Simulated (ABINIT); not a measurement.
The system is TiS.

```
Ti S
1.0
     3.26717    0.00000    0.00000
    -1.63359    2.82945    0.00000
     0.00000    0.00000    3.21706
Ti S
1 1
Direct
  0.66667 0.33333 0.00000
  0.00000 0.00000 0.50000
```

The cell comes from a database or a generator and needn't be the stable form of this composition.

Base run:

| Item | Value |
| --- | --- |
| Program | ABINIT 10.8.3 (patched build) |
| Functional | LDA |
| Potentials or basis | JTH PAW PBE v2.0 |
| Cutoff | 653 eV |
| k mesh | 9 × 9 × 8 |
| Occupations | fermi-dirac, width 0.05 eV |
| Spin | no spin polarisation |

Its results: band gap on the k mesh none (metal or under the smearing width); pressure -8.6 GPa.

Question: The run is repeated on the same cell with these changes: functional from LDA to revPBE. What comes out?

Answer: Band gap on the k mesh none (metal or under the smearing width); pressure 2.7 GPa.

revPBE binds less tightly than LDA, so the same cell stands under more pressure.

Caveats: the PAW data sets were made with another functional, which shifts forces and pressure a little.

Wall times with 2 atoms in the input: LDA single point, 29 s; revPBE single point, 37 s. They ran on one thread of Arm Neoverse V1. Launch command: `abinit run.abi > log 2>&1`. Each time covers all that its run computed. The hosts were shared with other jobs, which can slow a run.
